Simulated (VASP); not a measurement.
Ti2InC: core levels with PBEsol

The system is Ti2InC.

```
CELL_PARAMETERS angstrom
3.13559 0.00000 0.00000
-1.56779 2.71550 0.00000
0.00000 0.00000 14.13051
ATOMIC_POSITIONS crystal
C 0.00000 0.00000 0.50000
C 0.00000 0.00000 0.00000
Ti 0.66667 0.33333 0.57876
Ti 0.66667 0.33333 0.92124
Ti 0.33333 0.66667 0.07876
Ti 0.33333 0.66667 0.42124
In 0.66667 0.33333 0.25000
In 0.33333 0.66667 0.75000
```

The cell comes from a database or a generator and needn't be the stable form of this composition.

| Property | Result |
| --- | --- |
| Program | VASP 6.6.1 |
| Task | core levels |
| Functional | PBEsol |
| Potentials or basis | VASP PAW PBE potentials, release 64 (C, Ti_sv, In_d) |
| Cutoff | 520 eV |
| k mesh | 17 × 17 × 4 |
| Occupations | methfessel-paxton, width 0.1 eV |
| Spin | no spin polarisation |
| Further INCAR settings | ALGO = Normal; EDIFF = 1e-06; NELECT = 83.0 |

```json
{
  "Largest force": "0.660 eV/Å",
  "Band gap on the k mesh": "none (metal or under the smearing width)"
}
```

Forces in eV/Å, atoms in the order of the input:
```
C    0.000  0.000  0.000
C    0.000  0.000  0.000
Ti   0.000  0.000 -0.660
Ti   0.000  0.000  0.184
Ti   0.000  0.000 -0.184
Ti   0.000  0.000  0.660
In   0.000  0.000  0.090
In   0.000  0.000 -0.090
```

Levels at points of the mesh, in eV from the Fermi level:
```
           k point  band 39  band 40  band 41  band 42  band 43  band 44  band 45  band 46
(0.00, 0.00, 0.00)     0.03     0.03     0.09     0.53     0.53     0.58     1.09     1.09
(0.00, 0.00, 0.50)     0.03     0.03     0.11     0.53     0.53     0.58     1.09     1.09
```

Core levels (eV, on the scale of the bands):
| atom | levels |
| --- | --- |
| 1 C | 1s -303.4 |
| 2 C | 1s -256.0 |
| 3 Ti | 1s -4854.4, 2s -522.9, 2p -430.2 |
| 4 Ti | 1s -4853.9, 2s -522.4, 2p -429.7 |
| 5 Ti | 1s -4853.9, 2s -522.4, 2p -429.7 |
| 6 Ti | 1s -4854.4, 2s -522.9, 2p -430.2 |

Run time: 3.9 min on 4 MPI ranks on Intel(R) Xeon(R) Platinum 8488C (Sapphire Rapids), on a shared host, peak memory 0.68 GiB a rank.

Caveat: the cell is charged against a uniform background, so pressure and absolute levels hang on convention; the PAW data sets were made with another functional, which shifts forces and pressure a little.
